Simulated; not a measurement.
All numbers below come from an electronic-structure code, DFT PBE, scalar-relativistic, plane waves, PAW. Settings: cutoff 420 eV, Γ-centred meshes no coarser than 0.19 Å⁻¹ for metals and 0.3 Å⁻¹ for insulators (2π included), Gaussian smearing.

These are static lattice energies at zero pressure. Larger cells and other orderings weren't all tried, so the list isn't exhaustive. For metals, differences of a few meV/atom aren't resolved. Spin–orbit coupling is left out. No run is spin-polarised.

Which is lower for GaIr, the caesium chloride or the rock salt structure, and by how much?

The caesium chloride structure, by 548 meV/atom. It takes 14.3 Å³/atom against 16.3.

Which is lower for GaIr, the rock salt or the CuPt (L1_1) structure, and by how much?

The CuPt (L1_1) structure, by 427 meV/atom. It takes 14.7 Å³/atom against 16.3.

Which is lower for GaIr, the CuPt (L1_1) or the caesium chloride structure, and by how much?

The caesium chloride structure, by 121 meV/atom. It takes 14.3 Å³/atom against 14.7.

Time and hardware: 6 of the runs behind this (PBE cell relaxation) took 1.9 s to 4.2 min of wall time each (median 19 s), on 1 to 4 threads of various AMD EPYC, Arm Neoverse and Intel Xeon processors (where recorded). Some hosts were shared with other jobs. The program was a development build.
